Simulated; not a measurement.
## LaF₃

Computed with an electronic-structure code (plane waves, PAW, 420 eV cutoff): PBE with spin–orbit coupling, two-component spinors, 8×8×8 k-mesh, Gaussian smearing of 0.05 eV; PAW files: the program's generated set soft_2.

```
CELL_PARAMETERS angstrom
-1.94280 1.94280 3.34067
1.94280 -1.94280 3.34067
1.94280 1.94280 -3.34067
ATOMIC_POSITIONS crystal
La 0.00000 0.00000 0.00000
F 0.25000 0.75000 0.50000
F 0.75000 0.25000 0.50000
F 0.50000 0.50000 0.00000
```

The chain of runs began from a cell from COD that may be a prediction, expanded in volume.

Cell and atoms are those of this level's equilibrium.

Path: Γ–X–P–N–Γ–M–S | S0–Γ | X–R | G–M, with Γ = (0.000, 0.000, 0.000), X = (0.000, 0.000, 0.500), P = (0.250, 0.250, 0.250), N = (0.000, 0.500, 0.000), M = (0.500, 0.500, -0.500), S = (0.335, 0.665, -0.335), S0 = (-0.335, 0.335, 0.335), R = (-0.169, 0.169, 0.500), G = (0.500, 0.500, -0.169) in reciprocal vectors of the calculation's cell.

Is it a metal or an insulator, and if it has a gap, where are the band edges on this path?

An insulator with a gap of 4.86 eV on the path, the valence band topping at X and the conduction band bottoming at X; the smallest direct gap is 4.86 eV.

Bands as a text map, energy in eV from the Fermi level (dashes), each leg drawn with the same width:
```
  5.57 |****     *  *********  ****     *  ***       **  **
  5.14 |** **  **   ****   ****       ** *  **   *****     
  4.71 |     *******    **    *      **** *   ***     **   
  4.29 |  *               *        ***     *            *  
  3.86 | *                 *  ***** *                  * **
  3.43 |*                   **  *  *        **          *  
  3.00 |***************************************************
  2.57 |***************************************************
  2.14 |                                                   
  1.71 |                                                   
  1.29 |                                                   
  0.86 |                                                   
  0.43 |                                                   
  0.00 |---------------------------------------------------
 -0.43 |                                                   
 -0.86 |                                                   
 -1.29 |                                                   
 -1.71 |                                                   
 -2.14 |                                                   
 -2.57 |**********************        ****************     
 -3.00 |*************    **********************************
 -3.43 |  * ***************    *************  *************
 -3.86 |   ***********         ****           *************
 -4.29 | ***        ******** *** ***********      ****  ***
 -4.71 |*********************   ********** ****************
 -5.14 |* ***********  **  **************** ********** ****
 -5.57 | ******     ******** ********    ***  ****      ***
 -6.00 |** *****    **********       **** **************   
        Γ    X    P    N    Γ    M    SS     ΓX    RG     M
```

Formal charges La³⁺, F⁻ balance and leave closed shells on every ion, so a band insulator is expected, and the gap is 4.86 eV.

Within 0.6 eV of the edges the projected states are 98 % F 2p at the top of the valence band and 98 % La 4f at the bottom of the conduction band. The gap runs from the anion's p states to empty La levels; semilocal functionals put empty 4f levels too low, so in the real crystal the edge is more likely La 5d.

Cost: 40 s on 4 threads of Intel(R) Xeon(R) Platinum 8488C (Sapphire Rapids) (shared host), peak memory 0.97 GiB.

Kohn–Sham gaps of semilocal functionals lie under measured ones, often by a third or more.
